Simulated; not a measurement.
A relaxation of cell and atoms of AlBO3 (R-3c) from a database of computed structures with a plane-wave code, at the level r2SCAN. The starting cell comes from a relaxation with PBE.

```yaml
crystal:
  lattice:
    - [2.2525842393, 1.3005301169, 4.6403864569]
    - [-2.2525842393, 1.3005301169, 4.6403864569]
    - [0.0, -2.6010602339, 4.6403864569]
  atoms:
    - { symbol: Al, position: [0.5, 0.5, 0.5] }
    - { symbol: Al, position: [0.0, 0.0, 0.0] }
    - { symbol: B, position: [0.75, 0.75, 0.75] }
    - { symbol: B, position: [0.25, 0.25, 0.25] }
    - { symbol: O, position: [0.75, 0.4423093123, 0.0576906877] }
    - { symbol: O, position: [0.4423093123, 0.0576906877, 0.75] }
    - { symbol: O, position: [0.9423093123, 0.25, 0.5576906877] }
    - { symbol: O, position: [0.25, 0.5576906877, 0.9423093123] }
    - { symbol: O, position: [0.5576906877, 0.9423093123, 0.25] }
    - { symbol: O, position: [0.0576906877, 0.75, 0.4423093123] }
kpoints:
  mp_grid: { grid: [6, 6, 6] }
hamiltonian:
  xc: r2scan
scf:
  occupations: { method: fermi_dirac, width: 0.02 }
relax:
  f_tol: 0.005
  cell: {}
```

Some lines of the output have been replaced by numbered gaps.
```
Functional definition: r2SCAN
Crystal: 10 atoms, lattice volume = 81.566 Å³
Basis set: ecut = 500 eV, 2069 PW (Γ)
[1]
Symmetry: 12 space group operations
Space group: R-3c (ITA 167)
k-points: 32 of 216
preconditioner: auto → Resta (q_TF=auto, 2.498 Å⁻¹)  ε∞=3.2  [insulator: Δε(μ)=6.853 eV  σ=0.020 eV  ℏωp=28.5 eV]
relax step 1: F+E_penalty+E_count = -4819.34250677 eV  max|allowed force component| = 1.426e-1 eV/Å  Δτ_max = 0.0000 Å  P = -6.873 GPa  Ω = 81.566 Å³
--- Relaxed structure (5 steps of the walk, 5 accepted, 1 SCFs on fresh bases) ---
[2]
```

**Question.** Fill in the blanks. They hold the relaxed structure, the band count.

**Answer.**
```
[1]
Bands: 34, of which v1, the nominal top of the filled ones, is band 24 counted from 1 (23 counted from 0)
[2]
  F+E_penalty+E_count = -4819.39317797 eV   max|allowed force component| = 6.035e-4 eV/Å
  cell:  # Å, volume = 79.1312 Å³
    - [2.232349, 1.288847, 4.583878]
    - [-2.232349, 1.288847, 4.583878]
    - [0.000000, -2.577695, 4.583878]
  atoms:
    - { symbol: Al, position: [0.500000, 0.500000, 0.500000] }
    - { symbol: Al, position: [0.000000, 0.000000, 0.000000] }
    - { symbol: B, position: [0.750000, 0.750000, 0.750000] }
    - { symbol: B, position: [0.250000, 0.250000, 0.250000] }
    - { symbol: O, position: [0.750000, 0.441495, 0.058505] }
    - { symbol: O, position: [0.441495, 0.058505, 0.750000] }
    - { symbol: O, position: [0.941495, 0.250000, 0.558505] }
    - { symbol: O, position: [0.250000, 0.558505, 0.941495] }
    - { symbol: O, position: [0.558505, 0.941495, 0.250000] }
    - { symbol: O, position: [0.058505, 0.750000, 0.441495] }
```
The trailing digits, and the zero of the energies, depend on the potentials and thresholds.

The walk took 5 steps and changed the volume by -3.0 %. The last SCF, on a fresh basis, lies 5.1 meV an atom below the first. Final cell: the symmetry is R-3c (No. 167, trigonal); conventional cell a = 4.465 Å, c = 13.752 Å, 7.91 Å³ an atom. Al is surrounded by 6 O at 1.92 Å; B is surrounded by 3 O at 1.38 Å; O is surrounded by 1 B at 1.38 Å and 2 Al at 1.92 Å.

Command: `dft run input.yaml --threads 4 --pin off --max-ram 6451MiB --backend cpu --events-out ev --progress --plain --runs-dir out`.

**Question.** What wall time did it need on 4 threads of Intel(R) Xeon(R) Processor @ 2.50GHz (Skylake/Cascade Lake), on a shared host, load about 0.9 per core, and how much host memory at the peak?

**Answer.** About 55 s, with a peak of 0.75 GiB.

Calculated for a static, non-magnetic cell.
